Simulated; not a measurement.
Si with Al replacing Si: Gradients around a point defect

Defect: Al replacing Si, cell charge -1, 48 atoms; a supercell of Si (space group P6_3/mmc) built from a structure deposited in the COD, with all atoms left at the host's positions.

```xyz
48
Lattice="11.3844 0.0000 0.0000 -3.7948 6.5728 0.0000 0.0000 0.0000 12.7099" Properties=species:S:1:pos:R:3 pbc="T T T"
Si    0.0000    0.0000    5.1628
Si   -1.8974    3.2864    5.1628
Si    3.7948    0.0000    5.1628
Si    1.8974    3.2864    5.1628
Si    7.5896    0.0000    5.1628
Si    5.6922    3.2864    5.1628
Si    0.0000    0.0000   11.5177
Si   -1.8974    3.2864   11.5177
Si    3.7948    0.0000   11.5177
Si    1.8974    3.2864   11.5177
Si    7.5896    0.0000   11.5177
Si    5.6922    3.2864   11.5177
Si    0.0000    0.0000    1.1922
Si   -1.8974    3.2864    1.1922
Si    3.7948    0.0000    1.1922
Si    1.8974    3.2864    1.1922
Si    7.5896    0.0000    1.1922
Si    5.6922    3.2864    1.1922
Si    0.0000    0.0000    7.5471
Si   -1.8974    3.2864    7.5471
Si    3.7948    0.0000    7.5471
Si    1.8974    3.2864    7.5471
Si    7.5896    0.0000    7.5471
Si    5.6922    3.2864    7.5471
Al    0.0000    2.1909    4.3684
Si   -1.8974    5.4773    4.3684
Si    3.7948    2.1909    4.3684
Si    1.8974    5.4773    4.3684
Si    7.5896    2.1909    4.3684
Si    5.6922    5.4773    4.3684
Si    1.8974    1.0955   10.7233
Si    0.0000    4.3819   10.7233
Si    5.6922    1.0955   10.7233
Si    3.7948    4.3819   10.7233
Si    9.4870    1.0955   10.7233
Si    7.5896    4.3819   10.7233
Si    0.0000    2.1909    1.9866
Si   -1.8974    5.4773    1.9866
Si    3.7948    2.1909    1.9866
Si    1.8974    5.4773    1.9866
Si    7.5896    2.1909    1.9866
Si    5.6922    5.4773    1.9866
Si    1.8974    1.0955    8.3415
Si    0.0000    4.3819    8.3415
Si    5.6922    1.0955    8.3415
Si    3.7948    4.3819    8.3415
Si    9.4870    1.0955    8.3415
Si    7.5896    4.3819    8.3415
```

Atoms are numbered from 1 in the order listed; like atoms form one site, named after its first atom.

The defect sits at fractional position (0.1111, 0.3333, 0.3437).

Computed with an electronic-structure code: DFT, PBE, plane waves and PAW, scalar-relativistic, 420 eV cutoff, Γ-centred 2×3×2 k-points, Fermi–Dirac smearing 0.01 eV, cell charge -1.

V_zz is the principal component of the electric field gradient with the largest magnitude, η = (V_xx − V_yy)/V_zz and C_Q = eQV_zz/h.

Moments used: Q(27Al) = 146.6 mb. A dash for C_Q marks nuclei without such a moment.

The last gradient column comes from a run on the pure host: its own cell of 8 atoms at the same lattice, PBE, 10×10×3 k-points, atoms as given. Small differences can come from the two k-meshes. The host run has forces up to 0.3 eV/Å, so its positions are off equilibrium and its gradients hang on them.

(1) List the sites by distance from the defect with their parameters.

Answers

(1) The run is not spin-polarised.

```
site  atoms alike  distance (Å)  V_zz (10²¹ V/m²)     η  C_Q (MHz)  V_zz (η) in the pure host
  Al            1          0.00              0.85  0.23       3.00             Si 0.72 (0.00)
 Si2            1          2.33             -4.17  0.45          –                0.83 (0.00)
 Si4            1          2.33             -4.16  0.38          –                0.83 (0.00)
 Si1            1          2.33             -4.18  0.42          –                0.83 (0.00)
Si37            1          2.38             -2.85  0.03          –                0.72 (0.00)
Si27            1          3.79              1.31  0.41          –                0.72 (0.00)
Si33            1          8.60              0.77  0.04          –                0.72 (0.00)
```

The nearest sites are listed, then the nearest (where missing) and the farthest of each element: 7 of 47 sites, with |V_zz| up to 1.41 on the others.

Against the pure host, among the host's own atoms, the gradient tensor moves most on Si1 at 2.33 Å, by 3.84 along its most changed direction (V_zz from 0.83 to -4.18, now along another axis); on Si33, the farthest listed (8.60 Å), it moves by 0.06. On Si2, Si4 and Si1 the largest value lies along another axis than in the host, so the two V_zz can't be compared directly. On Si37 the defect's part outweighs the host's, and V_zz turns sign along the same axis.

The impurity has 4 Si at 2.33–2.38 Å.

The defect repeats with the cell of 48 atoms, so it feels its images. Si33 lies about as near to a second image as to the first, so V_zz and η there (zeros too) aren't those beside a lone defect. The shape of the repeated cell lowers the symmetry of the defect's site from 3m to 1, so η and the spread among like neighbours partly reflect the cell. A uniform background compensates the cell's charge. With a gap of 0.3 eV on this mesh, small gradients can still move by 0.1 × 10²¹ V/m² or more as the k-mesh gets denser. The neighbours have not yet relaxed around the defect (largest force 0.82 eV/Å), and relaxing can change the values around it severalfold.

Hardware: 1 thread of Arm Neoverse V1 (aarch64; 8 cores open to the job, memory cap 3.0 GiB, no GPU), a shared host with a load of 0.6 a core. Wall time 3.2 min, CPU time 3.2 min, peak memory 1.5 GiB.
